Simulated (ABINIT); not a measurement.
# ScAs (Fm-3m) in ABINIT: further runs

Aim: see how the results for ScAs move with the level of theory and the settings. Levels: LDA, AM05. Tasks: band structure, equation of state.

Everything below comes from runs of ABINIT 10.8.3 (patched build). Logs are shortened: lines on timing, memory, paths and dates and some standing lists are left out, and cuts for length are marked. The log counts tension as positive stress, the text compression.

## Step 1: Starting point

It takes space group Fm-3m (No. 225, cubic). Conventional cell: a = 5.464 Å, b = 5.464 Å, c = 5.464 Å, α = 90.00°, β = 90.00°, γ = 90.00°. As (site symmetry m-3m) is surrounded by 6 Sc at 2.73 Å. Around Sc (site symmetry m-3m) lie 6 As at 2.73 Å.

## Step 2: Band structure, LDA

The input, run.abi:

```
ndtset 2

pp_dirpath "./"
pseudos "As.LDA_PW-JTH_sp.xml, Sc.LDA_PW-JTH.xml"

acell 3*1.0
rprim
     0.0000000000     5.1627317725     5.1627317725
     5.1627317725     0.0000000000     5.1627317725
     5.1627317725     5.1627317725     0.0000000000
ntypat 2
znucl 33 21
natom 2
typat 1 2
xred
     0.5000000000     0.5000000000     0.5000000000
     0.0000000000     0.0000000000     0.0000000000

ecut 408.170794 eV
pawecutdg 30.0

ixc 7

occopt 3
tsmear 0.05 eV

nstep 100

iomode 3
prtwf 0
prteig 0
prtebands 0
enunit 1
prtden1 1

kptopt1 1
ngkpt1 8 8 8
nshiftk1 1
shiftk1 0.0 0.0 0.0
nband1 12
tolvrs1 1.0e-9

iscf2 -2
getden2 1
nband2 16
nbdbuf2 2
tolwfr2 1.0e-12
kptopt2 -9
ndivsm2 8
prteig2 1
prtvol2 -3
kptbounds2
     0.0000000000     0.0000000000     0.0000000000
     0.5000000000     0.0000000000     0.5000000000
     0.5000000000     0.2500000000     0.7500000000
     0.3750000000     0.3750000000     0.7500000000
     0.0000000000     0.0000000000     0.0000000000
     0.5000000000     0.5000000000     0.5000000000
     0.6250000000     0.2500000000     0.6250000000
     0.5000000000     0.2500000000     0.7500000000
     0.5000000000     0.5000000000     0.5000000000
     0.3750000000     0.3750000000     0.7500000000
```

Potentials or basis: JTH PAW LDA v2.0 sp.

Command:

```console
> abinit run.abi > log 2>&1
```

run.abo:

```text
.Version 10.8.3 of ABINIT
 DATASET    1 : space group Fm -3 m (#225); Bravais cF (face-center cubic)
================================================================================
 Values of the parameters that define the memory need for DATASET  1.
     intxc =       0    ionmov =       0      iscf =      17    lmnmax =      18
     lnmax =       6     mgfft =      27  mpssoang =       3    mqgrid =    3001
     natom =       2  nloc_mem =       2    nspden =       1   nspinor =       1
    nsppol =       1      nsym =      48    n1xccc =       1    ntypat =       2
    occopt =       3   xclevel =       1
       mpw =         775          nfft =       19683          nkpt =          29
 PAW method is used; the additional fine FFT grid is defined by:
   mgfftf=        40    nfftf =     64000
================================================================================
================================================================================

 DATASET    2 : space group Fm -3 m (#225); Bravais cF (face-center cubic)
================================================================================
 Values of the parameters that define the memory need for DATASET  2.
     intxc =       0    ionmov =       0      iscf =      -2    lmnmax =      18
     lnmax =       6     mgfft =      27  mpssoang =       3    mqgrid =    3001
     natom =       2  nloc_mem =       2    nspden =       1   nspinor =       1
    nsppol =       1      nsym =      48    n1xccc =       1    ntypat =       2
    occopt =       3   xclevel =       1
       mpw =         778          nfft =       19683          nkpt =         139
 PAW method is used; the additional fine FFT grid is defined by:
   mgfftf=        40    nfftf =     64000
================================================================================
================================================================================

--------------------------------------------------------------------------------
------------- Echo of variables that govern the present computation ------------
--------------------------------------------------------------------------------
 -outvars: echo values of preprocessed input variables --------
            acell      1.0000000000E+00  1.0000000000E+00  1.0000000000E+00 Bohr
              amu      7.49215900E+01  4.49559100E+01
             ecut      1.50000000E+01 Hartree
           enunit           1
           getden1          0
           getden2          1
             iscf1         17
             iscf2         -2
              ixc           7
           jdtset        1    2
           kptopt1          1
           kptopt2         -9
[... 1162 lines left out ...]
    2        2.41051          9.15186784

================================================================================

 ----iterations are completed or convergence reached----

 Mean square residual over all n,k,spin=   46.370E-14; max=  99.963E-14
 reduced coordinates (array xred) for    2 atoms
       0.500000000000      0.500000000000      0.500000000000
       0.000000000000      0.000000000000      0.000000000000

 cartesian coordinates (angstrom) at end:
    1      2.73199999815843     2.73199999815843     2.73199999815843
    2      0.00000000000000     0.00000000000000     0.00000000000000
 length scales=  1.000000000000  1.000000000000  1.000000000000 bohr
              =  0.529177210544  0.529177210544  0.529177210544 angstroms
 Eigenvalues (   eV  ) for nkpt= 139  k points:
 kpt#   1, nband= 16, wtk=  1.00000, kpt=  0.0000  0.0000  0.0000 (reduced coord)
 -45.09708  -23.96959  -23.96959  -23.96959   -7.67629    4.90624    4.90624    4.90624
   4.92073    4.92073    4.92073    5.38446    5.38446    8.81398   13.13141   15.58341
 kpt#   2, nband= 16, wtk=  1.00000, kpt=  0.0217  0.0000  0.0217 (reduced coord)
 -45.09703  -23.97002  -23.96974  -23.96974   -7.66870    4.69609    4.71868    4.71868
   4.89702    5.11495    5.11495    5.38729    5.58021    8.86749   13.12801   15.57119
 kpt#   3, nband= 16, wtk=  1.00000, kpt=  0.0435  0.0000  0.0435 (reduced coord)
 -45.09688  -23.97132  -23.97020  -23.97020   -7.64606    4.31939    4.53246    4.53246
   4.86972    5.32084    5.32084    5.39576    5.87150    9.02680   13.11843   15.46252
 kpt#   4, nband= 16, wtk=  1.00000, kpt=  0.0652  0.0000  0.0652 (reduced coord)
 -45.09664  -23.97345  -23.97096  -23.97096   -7.60878    3.91823    4.35591    4.35591
   4.82534    5.40992    5.52886    5.52886    6.13444    9.28677   13.10435   15.33485
 kpt#   5, nband= 16, wtk=  1.00000, kpt=  0.0870  0.0000  0.0870 (reduced coord)
 -45.09630  -23.97636  -23.97201  -23.97201   -7.55750    3.51562    4.18996    4.18996
   4.76542    5.42916    5.73587    5.73587    6.35672    9.63620   13.08783   15.18941
 kpt#   6, nband= 16, wtk=  1.00000, kpt=  0.1087  0.0000  0.1087 (reduced coord)
 -45.09589  -23.97997  -23.97332  -23.97332   -7.49317    3.12150    4.03556    4.03556
[... 386 lines left out ...]
 -45.08732  -24.04616  -24.01458  -23.98905   -5.98113    0.07473    1.17122    2.27274
   5.60949    6.45774    6.75822    7.58052    8.23581   10.17642   12.94441   14.17861
 kpt# 136, nband= 16, wtk=  1.00000, kpt=  0.4018  0.4018  0.6964 (reduced coord)
 -45.08711  -24.04244  -24.01948  -23.99055   -5.97987    0.24840    1.04696    2.31512
   5.46446    6.48012    6.81026    7.43575    8.04469   10.21372   13.12245   14.03209
 kpt# 137, nband= 16, wtk=  1.00000, kpt=  0.3929  0.3929  0.7143 (reduced coord)
 -45.08692  -24.03916  -24.02357  -23.99198   -5.98133    0.42675    0.93044    2.35982
   5.32017    6.50770    6.86862    7.31569    7.85898   10.20685   13.20381   14.02898
 kpt# 138, nband= 16, wtk=  1.00000, kpt=  0.3839  0.3839  0.7321 (reduced coord)
 -45.08678  -24.03738  -24.02572  -23.99330   -5.98642    0.59311    0.83860    2.40673
   5.18055    6.53967    6.91845    7.23580    7.67902   10.15883   13.17255   14.16318
 kpt# 139, nband= 16, wtk=  1.00000, kpt=  0.3750  0.3750  0.7500 (reduced coord)
 -45.08669  -24.03822  -24.02471  -23.99446   -5.99611    0.64090    0.87827    2.45590
   5.04856    6.57454    6.93090    7.22546    7.50628   10.07578   13.09349   14.34851

== END DATASET(S) ==============================================================
================================================================================

 -outvars: echo values of variables after computation  --------
            acell      1.0000000000E+00  1.0000000000E+00  1.0000000000E+00 Bohr
           etotal1    -5.3702499106E+01
            fcart1    -0.0000000000E+00 -0.0000000000E+00 -0.0000000000E+00
                      -0.0000000000E+00 -0.0000000000E+00 -0.0000000000E+00
            rprim      0.0000000000E+00  5.1627317725E+00  5.1627317725E+00
                       5.1627317725E+00  0.0000000000E+00  5.1627317725E+00
                       5.1627317725E+00  5.1627317725E+00  0.0000000000E+00
           strten1     1.7690005704E-04  1.7690005704E-04  1.7690005704E-04
                       0.0000000000E+00  0.0000000000E+00  0.0000000000E+00
           xangst      2.7319999982E+00  2.7319999982E+00  2.7319999982E+00
                       0.0000000000E+00  0.0000000000E+00  0.0000000000E+00
             xred      5.0000000000E-01  5.0000000000E-01  5.0000000000E-01
                       0.0000000000E+00  0.0000000000E+00  0.0000000000E+00
 Calculation completed.
```

Run time: 46 s. Hardware: 1 thread of Arm Neoverse V1, shared host; peak memory 0.1 GiB.

What came out:

```
Free energy                                           : -1461.3194 eV
Pressure                                              : -5.2 GPa
Band gap on the k mesh                                : none (metal or under the smearing width)
Valence electrons inside the program's atomic spheres : As 2.78; Sc 9.15
```

Levels at the corners of the path, in eV from the Fermi level:
```csv
point,band 4,band 5,band 6,band 7,band 8,band 9,band 10,band 11,band 12,band 13
Γ,-27.91,-11.61,0.97,0.97,0.97,0.98,0.98,0.98,1.45,1.45
X,-27.94,-10.09,-3.61,-0.87,-0.87,-0.55,2.11,2.89,2.89,3.47
W,-27.94,-9.89,-2.95,-2.95,-2.39,2.21,2.21,2.83,2.89,3.31
K,-27.93,-9.93,-3.30,-3.06,-1.48,1.11,2.64,2.99,3.29,3.57
Γ,-27.91,-11.61,0.97,0.97,0.97,0.98,0.98,0.98,1.45,1.45
L,-27.92,-9.95,-4.80,-1.90,-1.90,2.49,2.49,2.92,4.19,6.18
U,-27.93,-9.93,-3.30,-3.06,-1.48,1.11,2.64,2.99,3.29,3.57
W,-27.94,-9.89,-2.95,-2.95,-2.39,2.21,2.21,2.83,2.89,3.31
L,-27.92,-9.95,-4.80,-1.90,-1.90,2.49,2.49,2.92,4.19,6.18
K,-27.93,-9.93,-3.30,-3.06,-1.48,1.11,2.64,2.99,3.29,3.57
```

Caveat: this set keeps more shells in the core, which shifts pressures and gaps.

## Step 3: Equation of state, AM05

The input, run.abi:

```
# Datasets: one volume each
ndtset 7
getwfk -1
scalecart1 3*0.9795861087
scalecart2 3*0.9864848297
scalecart3 3*0.9932883884
scalecart4 3*1.0000000000
scalecart5 3*1.0066227096
scalecart6 3*1.0131594038
scalecart7 3*1.0196128224

# Pseudopotentials
pp_dirpath "./"
pseudos "As.GGA_PBE-JTH.xml, Sc.GGA_PBE-JTH.xml"

# Structure
acell 3*1.0 Angstrom
rprim
     0.0000000000     2.7320000000     2.7320000000
     2.7320000000     0.0000000000     2.7320000000
     2.7320000000     2.7320000000     0.0000000000
ntypat 2
znucl 33 21
natom 2
typat 1 2
xred
     0.5000000000     0.5000000000     0.5000000000
     0.0000000000     0.0000000000     0.0000000000

# Plane-wave basis
ecut 15.0
pawecutdg 30.0

# k points
kptopt 1
ngkpt 8 8 8
nshiftk 1
shiftk 0.0 0.0 0.0

# Exchange and correlation
ixc -120135

# Bands and occupations
nband 17
occopt 3
tsmear 0.05 eV

# SCF cycle
nstep 100
tolvrs 1.0e-9

# Output
iomode 3
prtwf 1
prtden 0
prteig 0
prtebands 0
enunit 1
```

Potentials or basis: JTH PAW PBE v2.0.

Command:

```console
> abinit run.abi > log 2>&1
```

run.abo:

```text
.Version 10.8.3 of ABINIT
 DATASET    1 : space group Fm -3 m (#225); Bravais cF (face-center cubic)
================================================================================
 Values of the parameters that define the memory need for DATASET  1.
     intxc =       0    ionmov =       0      iscf =      17    lmnmax =      18
     lnmax =       6     mgfft =      27  mpssoang =       3    mqgrid =    3001
     natom =       2  nloc_mem =       2    nspden =       1   nspinor =       1
    nsppol =       1      nsym =      48    n1xccc =       1    ntypat =       2
    occopt =       3   xclevel =       2
       mpw =         730          nfft =       19683          nkpt =          29
 PAW method is used; the additional fine FFT grid is defined by:
   mgfftf=        36    nfftf =     46656
================================================================================
================================================================================
[... 71 lines left out ...]
 DATASET    7 : space group Fm -3 m (#225); Bravais cF (face-center cubic)
================================================================================
 Values of the parameters that define the memory need for DATASET  7.
     intxc =       0    ionmov =       0      iscf =      17    lmnmax =      18
     lnmax =       6     mgfft =      27  mpssoang =       3    mqgrid =    3001
     natom =       2  nloc_mem =       2    nspden =       1   nspinor =       1
    nsppol =       1      nsym =      48    n1xccc =       1    ntypat =       2
    occopt =       3   xclevel =       2
       mpw =         825          nfft =       19683          nkpt =          29
 PAW method is used; the additional fine FFT grid is defined by:
   mgfftf=        40    nfftf =     64000
================================================================================
================================================================================

--------------------------------------------------------------------------------
------------- Echo of variables that govern the present computation ------------
--------------------------------------------------------------------------------
 -outvars: echo values of preprocessed input variables --------
            acell      1.8897261259E+00  1.8897261259E+00  1.8897261259E+00 Bohr
              amu      7.49215900E+01  4.49559100E+01
             ecut      1.50000000E+01 Hartree
[... 871 lines left out ...]
  is sufficient for exact treatment of convolution.
  Such a large boxcut is a waste : you could raise ecut
  e.g. ecut=   36.543250 Hartrees makes boxcut=2

--------------------------------------------------------------------------------

-inwffil : will read wavefunctions from disk file runo_DS4_WFK.nc

================================================================================
[... 492 lines left out ...]
-Cartesian components of stress tensor (GPa)         [Pressure= -6.7889E+00 GPa]
- sigma(1 1)=  6.78892952E+00  sigma(3 2)=  0.00000000E+00
- sigma(2 2)=  6.78892952E+00  sigma(3 1)=  0.00000000E+00
- sigma(3 3)=  6.78892952E+00  sigma(2 1)=  0.00000000E+00

== END DATASET(S) ==============================================================
================================================================================

 -outvars: echo values of variables after computation  --------
            acell      1.8897261259E+00  1.8897261259E+00  1.8897261259E+00 Bohr
           etotal1    -1.6087589070E+02
           etotal2    -1.6087629739E+02
           etotal3    -1.6087632987E+02
           etotal4    -1.6087602202E+02
           etotal5    -1.6087541104E+02
           etotal6    -1.6087452123E+02
           etotal7    -1.6087338075E+02
            fcart1    -0.0000000000E+00 -0.0000000000E+00 -0.0000000000E+00
                      -0.0000000000E+00 -0.0000000000E+00 -0.0000000000E+00
            fcart2    -0.0000000000E+00 -0.0000000000E+00 -0.0000000000E+00
                      -0.0000000000E+00 -0.0000000000E+00 -0.0000000000E+00
            fcart3    -0.0000000000E+00 -0.0000000000E+00 -0.0000000000E+00
                      -0.0000000000E+00 -0.0000000000E+00 -0.0000000000E+00
            fcart4    -0.0000000000E+00 -0.0000000000E+00 -0.0000000000E+00
                      -0.0000000000E+00 -0.0000000000E+00 -0.0000000000E+00
            fcart5    -0.0000000000E+00 -0.0000000000E+00 -0.0000000000E+00
                      -0.0000000000E+00 -0.0000000000E+00 -0.0000000000E+00
[... 38 lines left out ...]
                       0.0000000000E+00  0.0000000000E+00  0.0000000000E+00
           xangst1     2.6762292490E+00  2.6762292490E+00  2.6762292490E+00
                       0.0000000000E+00  0.0000000000E+00  0.0000000000E+00
           xangst2     2.6950765547E+00  2.6950765547E+00  2.6950765547E+00
                       0.0000000000E+00  0.0000000000E+00  0.0000000000E+00
           xangst3     2.7136638771E+00  2.7136638771E+00  2.7136638771E+00
                       0.0000000000E+00  0.0000000000E+00  0.0000000000E+00
           xangst4     2.7320000000E+00  2.7320000000E+00  2.7320000000E+00
                       0.0000000000E+00  0.0000000000E+00  0.0000000000E+00
           xangst5     2.7500932426E+00  2.7500932426E+00  2.7500932426E+00
                       0.0000000000E+00  0.0000000000E+00  0.0000000000E+00
           xangst6     2.7679514912E+00  2.7679514912E+00  2.7679514912E+00
                       0.0000000000E+00  0.0000000000E+00  0.0000000000E+00
           xangst7     2.7855822308E+00  2.7855822308E+00  2.7855822308E+00
                       0.0000000000E+00  0.0000000000E+00  0.0000000000E+00
             xred      5.0000000000E-01  5.0000000000E-01  5.0000000000E-01
                       0.0000000000E+00  0.0000000000E+00  0.0000000000E+00
 Calculation completed.
```

Wall time 1.8 min (1 thread of Arm Neoverse V1, shared host); peak memory 0.14 GiB.

What came out:

| Quantity | Value |
| --- | --- |
| Equilibrium volume | 19.81 Å³/atom |
| Bulk modulus | 92 GPa |
| Pressure derivative of the bulk modulus | 3.9 |

Energy against volume, from the lowest point:
```
volume (Å³/atom)  energy (meV/atom)
          19.168               5.98
          19.576               0.44
          19.983               0.00
          20.391               4.19
          20.799              12.50
          21.207              24.61
          21.615              40.12
```

Caveat: pressures at fixed basis lie under the slope of the energies; the PAW data sets were made with another functional, which shifts forces and pressure a little.
